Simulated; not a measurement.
NbRh:

```
Rh Nb
1.0
     4.51000    0.00000    0.00000
     0.00000    2.81300    0.00000
     0.00000    0.00000    4.80800
Rh Nb
2 2
Direct
  0.75000 0.50000 0.32800
  0.25000 0.50000 0.67200
  0.75000 0.00000 0.81800
  0.25000 0.00000 0.18200
```

| Quantity | Value |
| --- | --- |
| Program | unnamed code |
| Task | relaxation of cell and atoms |
| Functional | PBE |
| Potentials or basis | built-in PAW |
| Cutoff | 420 eV (not typed: the program's choice for these potentials) |
| k mesh | 5 × 7 × 5 |
| Occupations | fermi-dirac, width 0.05 eV |
| Spin | no spin polarisation |

At the start: volume 15.25 Å³/atom.

Task: Where does the relaxation end?

Result: It ends after 7 steps and the volume is 15.97 Å³/atom (+4.7 %); space group Pmma (No. 51, to 0.05 Å).

The path:
```tsv
step	energy change (eV)	largest force (eV/Å)	volume (Å³)
1	0.0000	0.7294	61.00
2	-0.1719	0.0492	64.27
3	-0.1747	0.0076	63.91
4	-0.1748	0.0046	63.87
5	-0.1761	0.0047	63.87
6	-0.1761	0.0016	63.87
7	-0.1761	0.0016	63.87
```

Final structure:
```
Rh Nb
1.0
     4.59473    0.00000    0.00000
     0.00000    2.83426    0.00000
     0.00000    0.00000    4.90439
Rh Nb
2 2
Direct
  0.75000 0.50000 0.31164
  0.25000 0.50000 0.68836
  0.75000 0.00000 0.80238
  0.25000 0.00000 0.19762
```

Caveat: the plane-wave basis is chosen anew once the cell has moved, so the energies of steps on either side of that aren't comparable.

Timing: the PBE cell relaxation behind this (4 atoms in its input) took 18 s (wall time) on 2 threads of Arm Neoverse V2, with a peak memory of 0.39 GiB. The command was `dft run input.yaml --threads 2 --pin off --max-ram 5632MiB --backend cpu --events-out ev --progress --plain --runs-dir out`. The host was shared, and the program was a development build.
